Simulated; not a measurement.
**K3Sb: where the heat goes in a short trajectory**

Level of theory: DFT PBE, scalar-relativistic, plane waves, PAW. The runs took a 420 eV cutoff, a shifted (0.5, 0.0, 0.0 steps) 2×1×1 mesh and Fermi–Dirac smearing (0.1 eV). The mesh is coarse. No spin polarisation.

16 atoms start on the lattice sites below (V = 699.2 Å³, 1.04 times the source cell's; static pressure 0.12 GPa, largest force component 0.07 eV/Å) with velocities drawn for 1200 K; Nosé–Hoover thermostat aiming at the same temperature, at which the real crystal may have melted, fixed cell, 52 steps of 1.5 fs.

```xyz
16
Lattice="3.0521 5.2865 0.0000 -9.1564 5.2865 0.0000 0.0000 0.0000 10.8337" Properties=species:S:1:pos:R:3 pbc="T T T"
K     0.0000    0.0000    2.7084
K    -3.0521    5.2865    2.7084
K     0.0000    0.0000    8.1253
K    -3.0521    5.2865    8.1253
K     0.0000    3.5243    6.3161
K    -3.0521    8.8108    6.3161
K    -6.1043    7.0486    0.8992
K    -3.0521    1.7622    0.8992
K     0.0000    3.5243    9.9345
K    -3.0521    8.8108    9.9345
K    -6.1043    7.0486    4.5177
K    -3.0521    1.7622    4.5177
Sb    0.0000    3.5243    2.7084
Sb   -3.0521    8.8108    2.7084
Sb   -6.1043    7.0486    8.1253
Sb   -3.0521    1.7622    8.1253
```

| t (fs) | T (K) | kinetic energy (meV/atom) | potential energy over the first frame (meV/atom) | P with the kinetic part (GPa) |
| --- | --- | --- | --- | --- |
| 0.0 | 1200 | 145.4 | 0.0 | 0.49 |
| 4.5 | 1195 | 144.9 | 0.6 | 0.50 |
| 9.0 | 1178 | 142.8 | 2.6 | 0.51 |
| 13.5 | 1150 | 139.4 | 6.1 | 0.53 |
| 18.0 | 1111 | 134.6 | 10.9 | 0.54 |
| 22.5 | 1062 | 128.7 | 16.9 | 0.56 |
| 27.0 | 1005 | 121.8 | 23.9 | 0.59 |
| 31.5 | 942 | 114.1 | 31.8 | 0.61 |
| 36.0 | 874 | 106.0 | 40.2 | 0.64 |
| 40.5 | 805 | 97.6 | 49.0 | 0.66 |
| 45.0 | 737 | 89.3 | 57.8 | 0.69 |
| 49.5 | 670 | 81.2 | 66.4 | 0.71 |
| 54.0 | 608 | 73.7 | 74.6 | 0.73 |
| 58.5 | 553 | 67.0 | 82.1 | 0.75 |
| 63.0 | 505 | 61.2 | 88.8 | 0.76 |
| 67.5 | 466 | 56.4 | 94.5 | 0.77 |
| 72.0 | 436 | 52.9 | 99.1 | 0.78 |
| 76.5 | 417 | 50.6 | 102.6 | 0.78 |

T counts 3N − 3 degrees of freedom. Means over every step of the second half, not only the rows shown: T = 578 K, kinetic energy 70.0 meV/atom, potential energy 79.4 meV/atom, P = 0.74 GPa.

Does the potential energy follow equipartition for harmonic vibrations?

In a harmonic crystal each vibration holds as much potential as kinetic energy on average, here 70.0 meV/atom. The run has 79.4, a ratio of 1.13. That is near one, as for a crystal vibrating about its sites. So short a run gives a rough mean. T is still well under the temperature that the thermostat aims for. Electronic entropy is part of the potential energy at this smearing.

Split the rise of pressure into the kinetic part and the rest. Can a thermal Grüneisen parameter be estimated?

The program counts the kinetic part as N k_B T/V = 0.18 GPa. The pressure lies 0.62 GPa over the static one in all, so the forces add 0.44 GPa. For a harmonic mode with ω ∝ V^(−γ) and an amplitude that scales with the cell, the forces add (2γ − 2/3)U/V, which needs no equipartition; when U equals the kinetic energy K, this and the kinetic part 2K/(3V) sum to the Mie–Grüneisen γE_th/V. With U = N × 79.4 meV, γ = 1/3 + V ΔP_forces/(2U) = 1.08, for harmonic vibrations a mean over the modes weighted by their potential energy, for uniform scaling of the cell (in a layered or otherwise anisotropic crystal this differs from γ under hydrostatic pressure). Most solids fall between 1 and 3, and tetrahedral, framework and layered ones often lower; anharmonic motion and pressure swings in a cell of 16 atoms make this value uncertain by tenths or more.

Cost: 1 run of about 4.7 core-minutes (earlier runs that led there not counted), on Arm Neoverse V2 (shared hosts).